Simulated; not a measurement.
AlPd (Pm-3m)

Method: DFT PBE, scalar-relativistic, plane waves, PAW.

Cutoff 420 eV; k points 14×14×14 on the computed 2-atom cell (Γ-centred); Gaussian smearing, width 0.10 eV; no spin polarisation.

The structure is relaxed at this level of theory with its symmetry kept. Whether it is the stable form of this composition wasn't checked.

```
Al Pd
1.0
     3.07656    0.00000    0.00000
     0.00000    3.07656    0.00000
     0.00000    0.00000    3.07656
Al Pd
1 1
Direct
  0.00000 0.00000 0.00000
  0.50000 0.50000 0.50000
```

**Question.** Formation energy from the elements' standard states (uncorrected)?

**Answer.** -0.861 eV/atom.

**Question.** Density of states at the Fermi level?

**Answer.** 0.65 states/eV per cell.

**Question.** Löwdin character within 0.5 eV of the Fermi level?

**Answer.** Al 3p 51 %, Pd 4d 33 %, Al 3s 9 %, unprojected 7 %.

**Question.** Bulk modulus?

**Answer.** 154 GPa.

**Question.** Its pressure derivative?

**Answer.** 4.7.

**Question.** Bader charges (e)?

**Answer.** Al (1 in the cell) 1.67, Pd (1 in the cell) -1.67.

Time and hardware: 11 of the runs behind this took 1.7 to 19 s of wall time each (median 2.1 s), on one thread of Arm Neoverse V2 (where recorded). Among them: PBE single point (8 runs), 1.7 to 19 s each; PBE cell relaxation, 10 s. Each time covers all that its run computed. Some hosts were shared with other jobs. The program was a development build.
